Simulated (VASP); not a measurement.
**YB2: band structure with rSCAN+D3(BJ)**

Crystal: YB2.

```xyz
3
Lattice="3.3042 0.0000 0.0000 -1.6521 2.8615 0.0000 0.0000 0.0000 3.8465" Properties=species:S:1:pos:R:3 pbc="T T T"
Y     0.0000    0.0000    0.0000
B     1.6521    0.9538    1.9232
B     0.0000    1.9077    1.9232
```

```json
{
 "Program": "VASP 6.6.1",
 "Task": "band structure",
 "Functional": "rSCAN",
 "Dispersion": "D3(BJ)",
 "Potentials or basis": "VASP PAW PBE potentials, release 64 (Y_sv, B)",
 "Cutoff": "520 eV",
 "k mesh": "9 × 9 × 7",
 "Occupations": "fermi-dirac, width 0.02 eV",
 "Spin": "collinear spin, ferromagnetic start",
 "Starting moments": "[0.5, 0.0, 0.0] μB",
 "Further INCAR settings": "ALGO = Normal; EDIFF = 1e-06; NBANDS = 20"
}
```

The pressure is -3.2 GPa, the band gap along the path is none (metal or under the smearing width) and the net moment is 0.00 μB per cell. The valence electrons inside the program's atomic spheres are Y 10.00; B 1.80 and the dispersion energy per atom is -0.182 eV.

Stress tensor (GPa, compression positive):
```
-3.94  0.00  0.00
 0.00 -3.94  0.00
 0.00  0.00 -1.62
```

Levels at the corners of the path, in eV from the Fermi level:
Spin up:
```tsv
point	band 5	band 6	band 7	band 8	band 9	band 10	band 11	band 12	band 13	band 14
Γ	-11.42	-1.44	-0.77	-0.77	-0.45	5.29	5.73	5.73	6.06	6.06
M	-7.53	-7.38	-2.34	-1.71	-0.47	3.01	4.76	6.57	7.41	7.59
M	-7.53	-7.38	-2.34	-1.71	-0.47	3.01	4.76	6.57	7.41	7.59
K	-6.67	-6.67	-5.04	-0.89	-0.89	3.39	3.39	5.74	10.15	10.15
K	-6.67	-6.67	-5.04	-0.89	-0.89	3.39	3.39	5.74	10.15	10.15
Γ	-11.42	-1.44	-0.77	-0.77	-0.45	5.29	5.73	5.73	6.06	6.06
Γ	-11.42	-1.44	-0.77	-0.77	-0.45	5.29	5.73	5.73	6.06	6.06
A	-9.73	-5.26	0.29	0.29	2.81	2.81	3.17	3.17	3.51	6.11
A	-9.73	-5.26	0.29	0.29	2.81	2.81	3.17	3.17	3.51	6.11
L	-8.66	-5.89	-2.79	-2.19	-0.65	4.87	5.72	7.56	7.97	8.37
L	-8.66	-5.89	-2.79	-2.19	-0.65	4.87	5.72	7.56	7.97	8.37
H	-7.45	-7.45	-3.51	-0.96	-0.96	6.36	7.69	7.69	8.14	8.14
H	-7.45	-7.45	-3.51	-0.96	-0.96	6.36	7.69	7.69	8.14	8.14
A	-9.73	-5.26	0.29	0.29	2.81	2.81	3.17	3.17	3.51	6.11
L	-8.66	-5.89	-2.79	-2.19	-0.65	4.87	5.72	7.56	7.97	8.37
M	-7.53	-7.38	-2.34	-1.71	-0.47	3.01	4.76	6.57	7.41	7.59
K	-6.67	-6.67	-5.04	-0.89	-0.89	3.39	3.39	5.74	10.15	10.15
H	-7.45	-7.45	-3.51	-0.96	-0.96	6.36	7.69	7.69	8.14	8.14
```
Spin down:
```
point  band 5  band 6  band 7  band 8  band 9  band 10  band 11  band 12  band 13  band 14
    Γ  -11.42   -1.44   -0.77   -0.77   -0.45     5.29     5.73     5.73     6.06     6.06
    M   -7.53   -7.38   -2.34   -1.71   -0.47     3.01     4.76     6.57     7.41     7.59
    M   -7.53   -7.38   -2.34   -1.71   -0.47     3.01     4.76     6.57     7.41     7.59
    K   -6.67   -6.67   -5.04   -0.89   -0.89     3.39     3.39     5.74    10.15    10.15
    K   -6.67   -6.67   -5.04   -0.89   -0.89     3.39     3.39     5.74    10.15    10.15
    Γ  -11.42   -1.44   -0.77   -0.77   -0.45     5.29     5.73     5.73     6.06     6.06
    Γ  -11.42   -1.44   -0.77   -0.77   -0.45     5.29     5.73     5.73     6.06     6.06
    A   -9.73   -5.26    0.29    0.29    2.81     2.81     3.17     3.17     3.51     6.11
    A   -9.73   -5.26    0.29    0.29    2.81     2.81     3.17     3.17     3.51     6.11
    L   -8.66   -5.89   -2.79   -2.19   -0.65     4.87     5.72     7.56     7.97     8.37
    L   -8.66   -5.89   -2.79   -2.19   -0.65     4.87     5.72     7.56     7.97     8.37
    H   -7.45   -7.45   -3.51   -0.96   -0.96     6.36     7.69     7.69     8.14     8.14
    H   -7.45   -7.45   -3.51   -0.96   -0.96     6.36     7.69     7.69     8.14     8.14
    A   -9.73   -5.26    0.29    0.29    2.81     2.81     3.17     3.17     3.51     6.11
    L   -8.66   -5.89   -2.79   -2.19   -0.65     4.87     5.72     7.56     7.97     8.37
    M   -7.53   -7.38   -2.34   -1.71   -0.47     3.01     4.76     6.57     7.41     7.59
    K   -6.67   -6.67   -5.04   -0.89   -0.89     3.39     3.39     5.74    10.15    10.15
    H   -7.45   -7.45   -3.51   -0.96   -0.96     6.36     7.69     7.69     8.14     8.14
```

It took 9.7 min on 1 thread of Intel(R) Xeon(R) Platinum 8259CL CPU @ 2.50GHz (Skylake/Cascade Lake), on a shared host, peak memory 0.28 GiB.

Caveat: the PAW data sets were made with another functional, which shifts forces and pressure a little; pairwise dispersion overbinds metals, which lowers pressure and volume.
